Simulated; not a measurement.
# Cancellation of cutoff errors in Li3Sb

Method: DFT PBEsol, scalar-relativistic, plane waves, PAW.

```xyz
4
Lattice="0.0000 3.2795 3.2795 3.2795 0.0000 3.2795 3.2795 3.2795 0.0000" Properties=species:S:1:pos:R:3 pbc="T T T"
Li    3.2795    3.2795    3.2795
Li    1.6398    1.6398    1.6398
Li    4.9192    4.9192    4.9192
Sb    0.0000    0.0000    0.0000
```

| Item | Value |
| --- | --- |
| Γ-centred k-mesh | 8×8×8 |
| occupation rule | Gaussian smearing, 0.02 eV |
| spin treatment | unpolarised |

A second cell has all atoms moved and the lattice slightly strained:

```yaml
crystal:
  lattice:
    - [0.05245, 3.26270, 3.22828]
    - [3.22513, -0.00678, 3.28752]
    - [3.23227, 3.32906, -0.01391]
  atoms:
    - { symbol: Li, position: [0.51490, 0.49083, 0.50020] }
    - { symbol: Li, position: [0.26911, 0.25986, 0.25070] }
    - { symbol: Li, position: [0.75026, 0.77323, 0.70515] }
    - { symbol: Sb, position: [0.02510, 0.01221, 0.99667] }
```

It ran on a 6×6×6 mesh, another than the first cell's, which shifts the difference by nearly the same amount at every cutoff. Both were run at several values of the cutoff; energies per atom at zero smearing, errors against the largest value (420 eV), which isn't proved converged itself.

| cutoff | error, first cell (meV) | error, second cell (meV) |
| --- | --- | --- |
| 250 eV | 307.86 | 308.89 |
| 300 eV | 25.64 | 25.69 |
| 350 eV | 1.16 | 1.14 |

Task: At the largest value the second cell lies 20.10 meV/atom above the first. What is the error of that difference at each value, and where does each quantity come within 1 meV/atom?

Result: The error of the difference is the second cell's error less the first's:
| cutoff | difference (meV) | its error (meV) |
| --- | --- | --- |
| 250 eV | 21.13 | 1.03 |
| 300 eV | 20.15 | 0.06 |
| 350 eV | 20.08 | -0.01 |

No value below the largest brings the first cell's total energy within 1 meV/atom, while the difference is there from 300 eV on. Most of the error cancels, by a factor of about 299 in the median. A missing short wave mostly misdescribes the region near each nucleus, which both cells share; what doesn't cancel comes largely from the change of volume and bonding.

1 further run of this set isn't shown.

Run times: 8 timed runs behind this (PBEsol single point; inputs of 4 atoms) needed 0.42 to 3.1 s of wall time each (median 1.1 s), on 2 threads (processor not recorded). The program was a development build.
